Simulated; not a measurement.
WN₂: excitons and shallow donors from band masses and screening

All numbers below come from DFT PBE, scalar-relativistic, plane waves, PAW.

Cutoff 420 eV; k points 12×12×8 on the computed 3-atom cell (Γ-centred); Gaussian smearing, width 0.02 eV; no spin polarisation.

Relaxed cell: P-6m2, a = 2.925 Å, b = 2.925 Å, c = 3.913 Å, α = 90.00°, β = 90.00°, γ = 120.00°, 3 atoms in the primitive cell. Whether it is the stable form of this composition wasn't checked.

The calculation gives a Kohn–Sham gap of 1.08 eV, an electron mass of 0.509 mₑ and a hole mass of 0.45 mₑ (harmonic means over x, y, z and over the bands degenerate at each edge), and ε∞ = 14.58 (independent particles, mean of the diagonal). Masses and screening differ among the axes, which the isotropic model averages.

Q: Estimate the binding energy and radius of a Wannier–Mott exciton and of a shallow donor, and say whether the hydrogenic model can hold.

A: The reduced mass is μ = mₙmₕ/(mₙ + mₕ) = 0.239 mₑ, with mₙ and mₕ the band masses. With E_b = 13.606 eV × μ/ε² and a = 0.529 Å × ε/μ (μ in mₑ) the exciton has E_b = 15.3 meV and a = 32 Å. For a donor μ is the electron mass: 33 meV and 15.2 Å. The exciton's radius is 11 times the shortest lattice vector (2.93 Å), so the continuum picture is reasonable. In a polar crystal the ions screen too, so a state bound more weakly than an optical phonon feels the larger static constant, which lowers the energy and widens the orbit. The other way, the small Kohn–Sham gap and the missing local fields make ε∞ too large and the masses tend to be too light, which underbinds. The edges lie at different points of the zone, so the exciton is indirect.

Spin-orbit coupling is left out, which matters for the bands of heavy elements.

Cost: 4 of the runs behind this (inputs of 3 atoms) took 6.4 s to 1.7 min of wall time each, on one thread of Arm Neoverse V1 or Intel Xeon at 2.5 GHz (Skylake/Cascade Lake). Among them: PBE single point, 86 s. Launch command: `dft run input.yaml --threads 1 --pin off --max-ram 2560MiB --backend cpu --events-out ev --progress --plain --runs-dir out`. The hosts were shared, and the program was a development build.
